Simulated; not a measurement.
# V3Si (Pm-3n): magnetic orders compared

Aim: at the geometry relaxed with parallel moments, start V3Si (Pm-3n) in several magnetic orders and compare their energies.

Method: DFT PBE, scalar-relativistic, plane waves, PAW.

**Experimental background.**

At room temperature V₃Si is cubic, with a = 4.7243 ± 0.0001 Å from Rietveld refinement of X-ray data on powdered, arc-melted and annealed material [1]. A single crystal studied by dilatometry shows a sharp spike in its thermal expansion at 18.9 K, marking the structural transition [4], below which the lattice is tetragonal. Not all samples transform [4].

The undoped polycrystal becomes superconducting at 16.88 K by magnetic susceptibility and at 16.21 K by resistivity [1]. This order is unusual, since the resistive transition normally lies at or above the magnetic one.

The sputtered films studied in [2] and [3] have lower critical temperatures. Annealed polycrystalline films reach up to 15.3 K, and those on oxide-coated silicon lie on average 1.9 K below those on sapphire; the improvement with annealing is ascribed to fewer defects [2]. A 200 nm film annealed at 650 °C on silicon, with VSi₂ at the interface, has its resistive midpoint at 10.62 K [3], which does not represent bulk V₃Si.

A 200 nm film on sapphire annealed at 900 °C has a room-temperature resistivity of 77.1 μΩ cm [3], which includes scattering by defects. The average linear expansion coefficient between 860 °C and room temperature, derived from the stress-free lattice parameter of films during cooling, is 9.2 × 10⁻⁶ K⁻¹ [3].

Sources

[1] "Superconductivity in the cobalt-doped V3Si A15 intermetallic compound" (2023, arXiv:2309.11055)
[2] "Influence of substrate-induced thermal stress on the superconducting properties of V3Si thin films" (2020, arXiv:2010.07312)
[3] "Superconducting V$_3$Si for quantum circuit applications" (2021, arXiv:2104.00694)
[4] "Electron-phonon coupling and superconductivity-induced distortion of the phonon lineshape in V$_3$Si" (2019, arXiv:1904.08611)

This is context; the session makes no direct comparison.

**1. The system as given**

Symmetry: Pm-3n, No. 223, cubic system. Conventional cell: a = 4.691 Å, b = 4.691 Å, c = 4.691 Å, α = 90.00°, β = 90.00°, γ = 90.00°. V (site symmetry -4m2) is surrounded by 2 V at 2.35 Å and 4 Si at 2.62 Å. Around Si (site symmetry m-3) lie 12 V at 2.62 Å.

Coordinates:

```cif
data_structure
_symmetry_space_group_name_H-M 'P 1'
_symmetry_Int_Tables_number 1
_cell_length_a 4.6909
_cell_length_b 4.6909
_cell_length_c 4.6909
_cell_angle_alpha 90.000
_cell_angle_beta 90.000
_cell_angle_gamma 90.000
_cell_volume 103.22
loop_
_atom_site_label
_atom_site_type_symbol
_atom_site_fract_x
_atom_site_fract_y
_atom_site_fract_z
_atom_site_occupancy
V1 V 0.25000 0.00000 0.50000 1
V2 V 0.50000 0.75000 0.00000 1
V3 V 0.75000 0.00000 0.50000 1
V4 V 0.50000 0.25000 0.00000 1
V5 V 0.00000 0.50000 0.75000 1
V6 V 0.00000 0.50000 0.25000 1
Si1 Si 0.00000 0.00000 0.00000 1
Si2 Si 0.50000 0.50000 0.50000 1
```

An earlier run at PBE left this cell at 12.902 Å³/atom and -0.08 GPa (4×4×4 mesh).

**2. Ferrimagnetic, in the cell as typed**

input.yaml reads:

```yaml
crystal:
  lattice:
    - [4.6908761607, 0.0, 0.0]
    - [0.0, 4.6908761607, 0.0]
    - [0.0, 0.0, 4.6908761607]
  atoms:
    - { symbol: V, position: [0.25, 0.0, 0.5], spin: 1.0 }
    - { symbol: V, position: [0.5, 0.75, 0.0], spin: 1.0 }
    - { symbol: V, position: [0.75, 0.0, 0.5], spin: 1.0 }
    - { symbol: V, position: [0.5, 0.25, 0.0], spin: 1.0 }
    - { symbol: V, position: [0.0, 0.5, 0.75], spin: -1.0 }
    - { symbol: V, position: [0.0, 0.5, 0.25], spin: -1.0 }
    - { symbol: Si, position: [0.0, 0.0, 0.0] }
    - { symbol: Si, position: [0.5, 0.5, 0.5] }
basis:
  ecutwfc: 300
  ecutrho_ratio: 4
kpoints:
  mp_grid: { grid: [4, 4, 4] }
hamiltonian:
  xc: pbe
scf:
  occupations: { method: gaussian, width: 0.05 }
  lower_state_search: "off"
output:
  forces: true
  stress: true
  eigenvalues: true
  populations: true
magnetization:
  spin_polarized: true
```

On the command line:

```console
$ dft run input.yaml --threads 2 --pin off --max-ram 5120MiB --backend cpu --events-out ev --progress --plain --runs-dir out
```

Log, cut to the lines that bear on the results:

```text
Warning: basis.ecutwfc = 300 eV is below the records' recommended 420 eV, and the density's cutoff is lower with it unless basis.ecutrho_ratio is high enough to keep the records' density cutoff: compare with a run at a higher cutoff
Warning: basis.ecutrho_ratio = 4 (ecutrho = 1200 eV) is below the records' recommended 1680 eV
Warning: RAYON_NUM_THREADS=2 ignored (pool sized by the plan → 2); use --threads N
[...]
Pseudopotentials: kind: paw
Pseudopotential: V, paw, valence charge 13, recommended cutoff 420 eV (normal), V.paw
Pseudopotential: Si, paw, valence charge 4, recommended cutoff 420 eV (normal), Si.paw
Functional definition: PBE
[...]
Crystal: 8 atoms, lattice volume = 103.220 Å³
Basis set: ecut = 300 eV, 1213 PW (Γ), exchange–correlation on 54×54×54 points (8 copies of the dense FFT grid, shifted against one another)
Bands: 56, of which v1, the nominal top of the filled ones, is band 43 counted from 1 (42 counted from 0)
Symmetry: 16 space group operations
Space group: P42/mmc (ITA 131), of the structure as read, at distance tolerance 4.7e-5 Å
Magnetic group: BNS 131.435 (UNI 1095), of the structure as read, at distance tolerance 4.7e-5 Å
k-points: 18 of 64
[...]
Starting moments: Σ|m| = 6 μB on 6 of 8 sites
[...]
SCF iter   1: F=—  HF=-18749.646438 eV  |F-HF|=—  |Δ(HF+E_count)|=         —  Δρ=6.50e-2 (↑6.50e-2 ↓4.96e-2)  dr2=4.66e0  dr2_m=1.87e0  M=1.192 μB ∫|m|=2.831 μB  β_m=0.30  ethr=3.10e-3  ⟨swp⟩=5.7  Hψ=6787  notcnv=0  defer=2
[...]
spin=Collinear: Kerker preconditioning applied to the charge; magnetization (m = ρ↑ − ρ↓) channel mixes plain (no charge-response kernel on spin).
[...]
WARN: the starting moments were not kept: the SCF closed with an absolute magnetisation of 1.1e-5 μB, where they sum to 6 μB in size (6 sites). That is at most 0.1 of that sum. Measured as dr2_m measures the in/out step, that magnetisation stands 1.1e-11 eV from none, at or under the [...]
SCF converged after 23 iterations
Magnetization: -0.0000 μB (43.0000 up, 43.0000 down)
Absolute magnetization: 0.0000 μB (∫|ρ↑−ρ↓|, with the PAW one-centre terms)
Spin contamination: 0.0000 ħ² per cell (⟨S²⟩ above its minimum at these occupations)
[...]
Free energy (F): -18748.755639 eV
[...]
E sigma→0 (E₀):  -18748.746500 eV
Entropy (-TS):   -0.018278 eV (-2.285 meV/atom)
Fermi energy:    15.909940 eV
[...]
--- Forces (eV/Å), atoms counted from 1 ---
  atom   1  V      0.00000065     0.00000000     0.00000000
  atom   2  V      0.00000000     0.00000065     0.00000000
  atom   3  V     -0.00000065     0.00000000     0.00000000
  atom   4  V      0.00000000    -0.00000065     0.00000000
  atom   5  V      0.00000000     0.00000000     0.00000000
  atom   6  V      0.00000000     0.00000000     0.00000000
  atom   7  Si    -0.00000000    -0.00000000     0.00000000
  atom   8  Si    -0.00000000     0.00000000     0.00000000
[...]
--- Stress (GPa, compression-positive) ---
       -0.075072       0.000000       0.000000
        0.000000      -0.075072       0.000000
        0.000000       0.000000      -0.075074
  P = ⅓ Tr σ = -0.0751 GPa (-0.751 kbar)
--- Band table (eV; the first three rows and the last of 36) ---
[...]
--- Löwdin populations: 8 sites ---
  site symbol       q [e]    m [muB]
     0      V     12.6798    -0.0000
     1      V     12.6798    -0.0000
     2      V     12.6798    -0.0000
     3      V     12.6798    -0.0000
     4      V     12.6798     0.0000
     5      V     12.6798     0.0000
     6     Si      4.5387    -0.0000
     7     Si      4.5387    -0.0000
  spilling = 0.009810 (of n_electrons = 86.000000)
```

It took 9.8 s on 2 threads of AMD EPYC 7R43 (Zen 3), shared host; peak memory 0.48 GiB.

Result: volume 12.902 Å³/atom, pressure -0.08 GPa, no gap, no moment left.

In this order, neighbours among magnetic atoms: 2 of 2 parallel, 2.66667 of 8 parallel (shell by shell, nearest first).

**3. Antiferromagnetic, in the cell as typed**

input.yaml, as its differences from that of step 2:

```diff
@@ -8,5 +8,5 @@
     - { symbol: V, position: [0.5, 0.75, 0.0], spin: 1.0 }
-    - { symbol: V, position: [0.75, 0.0, 0.5], spin: 1.0 }
-    - { symbol: V, position: [0.5, 0.25, 0.0], spin: 1.0 }
-    - { symbol: V, position: [0.0, 0.5, 0.75], spin: -1.0 }
+    - { symbol: V, position: [0.75, 0.0, 0.5], spin: -1.0 }
+    - { symbol: V, position: [0.5, 0.25, 0.0], spin: -1.0 }
+    - { symbol: V, position: [0.0, 0.5, 0.75], spin: 1.0 }
     - { symbol: V, position: [0.0, 0.5, 0.25], spin: -1.0 }
```

On the command line:

```console
$ dft run input.yaml --threads 2 --pin off --max-ram 5120MiB --backend cpu --events-out ev --progress --plain --runs-dir out
```

Log, cut to the lines that bear on the results:

```text
Warning: basis.ecutwfc = 300 eV is below the records' recommended 420 eV, and the density's cutoff is lower with it unless basis.ecutrho_ratio is high enough to keep the records' density cutoff: compare with a run at a higher cutoff
Warning: basis.ecutrho_ratio = 4 (ecutrho = 1200 eV) is below the records' recommended 1680 eV
Warning: RAYON_NUM_THREADS=2 ignored (pool sized by the plan → 2); use --threads N
[...]
Pseudopotentials: kind: paw
Pseudopotential: V, paw, valence charge 13, recommended cutoff 420 eV (normal), V.paw
Pseudopotential: Si, paw, valence charge 4, recommended cutoff 420 eV (normal), Si.paw
Functional definition: PBE
[...]
Crystal: 8 atoms, lattice volume = 103.220 Å³
Basis set: ecut = 300 eV, 1213 PW (Γ), exchange–correlation on 54×54×54 points (8 copies of the dense FFT grid, shifted against one another)
Bands: 56, of which v1, the nominal top of the filled ones, is band 43 counted from 1 (42 counted from 0)
Symmetry: 6 space group operations
Space group: R32 (ITA 155), of the structure as read, at distance tolerance 4.7e-5 Å
Magnetic group: BNS 167.106 (UNI 1336), of the structure as read, at distance tolerance 4.7e-5 Å
k-points: 13 of 64 (time reversal used)
[...]
WARN: the starting moments were not kept: the SCF closed with an absolute magnetisation of 1.3e-5 μB, where they sum to 6 μB in size (6 sites). That is at most 0.1 of that sum. Measured as dr2_m measures the in/out step, that magnetisation stands 1.3e-11 eV from none, at or under the [...]
Free energy (F): -18748.755639 eV
[...]
E sigma→0 (E₀):  -18748.746500 eV
Entropy (-TS):   -0.018278 eV (-2.285 meV/atom)
Fermi energy:    15.909941 eV
[...]
--- Forces (eV/Å), atoms counted from 1 ---
  atom   1  V      0.00000000     0.00000050    -0.00000050
  atom   2  V      0.00000050     0.00000000     0.00000050
  atom   3  V      0.00000000     0.00000043    -0.00000043
  atom   4  V      0.00000043     0.00000000     0.00000043
  atom   5  V     -0.00000050    -0.00000050     0.00000000
  atom   6  V     -0.00000043    -0.00000043     0.00000000
  atom   7  Si    -0.00000053     0.00000053     0.00000053
  atom   8  Si     0.00000053    -0.00000053    -0.00000053
[...]
--- Stress (GPa, compression-positive) ---
       -0.075076       0.000000       0.000000
        0.000000      -0.075076      -0.000000
        0.000000      -0.000000      -0.075076
  P = ⅓ Tr σ = -0.0751 GPa (-0.751 kbar)
--- Band table (eV; the first three rows and the last of 26) ---
[...]
--- Löwdin populations: 8 sites ---
  site symbol       q [e]    m [muB]
     0      V     12.6798    -0.0000
     1      V     12.6798    -0.0000
     2      V     12.6798     0.0000
     3      V     12.6798     0.0000
     4      V     12.6798    -0.0000
     5      V     12.6798     0.0000
     6     Si      4.5387    -0.0000
     7     Si      4.5387    -0.0000
  spilling = 0.009810 (of n_electrons = 86.000000)
```

Wall time 11 s (2 threads of AMD EPYC 7R43 (Zen 3), shared host); peak memory 0.42 GiB.

Read off: volume 12.902 Å³/atom, pressure -0.08 GPa, no gap, no moment left.

In this order, neighbours among magnetic atoms: 0 of 2 parallel, 4 of 8 parallel (shell by shell, nearest first).

[end of part 1 of 2]
